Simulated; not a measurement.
SiTe2: equation of state with LDA

Crystal: SiTe2.

```xyz
3
Lattice="3.8005 0.0000 0.0000 -1.9002 3.2913 0.0000 0.0000 0.0000 7.0791" Properties=species:S:1:pos:R:3 pbc="T T T"
Te    1.9002    1.0971    1.6041
Te    0.0000    2.1942    5.4750
Si    0.0000    0.0000    0.0000
```

The cell comes from a database or a generator and needn't be the stable form of this composition.

- Program: an electronic-structure code
- Task: equation of state
- Functional: LDA
- Potentials or basis: built-in PAW
- Cutoff: 420 eV
- Density cutoff: 1680 eV
- k mesh: 8 × 8 × 4
- Occupations: fermi-dirac, width 0.05 eV
- Spin: no spin polarisation

```
Equilibrium volume                        : 28.15 Å³/atom
Bulk modulus at fixed shape and positions : 60 GPa
Pressure derivative of the bulk modulus   : 4.6
```

Energy against volume, from the lowest point:
| volume (Å³/atom) | energy (meV/atom) |
| --- | --- |
| 27.745 | 0.94 |
| 28.336 | 0.00 |
| 28.926 | 3.58 |
| 29.516 | 11.16 |
| 30.107 | 22.30 |
| 30.697 | 36.62 |
| 31.287 | 53.74 |

All runs of the series together: 20 s on 2 threads of Intel(R) Xeon(R) Processor @ 2.70GHz, with other jobs on the host.

Caveat: the cell was scaled at fixed shape and fractional positions, which overstates the stiffness of a crystal with free parameters, most of all of layers and chains. Spin-orbit coupling is left out, which matters for the levels of Te.
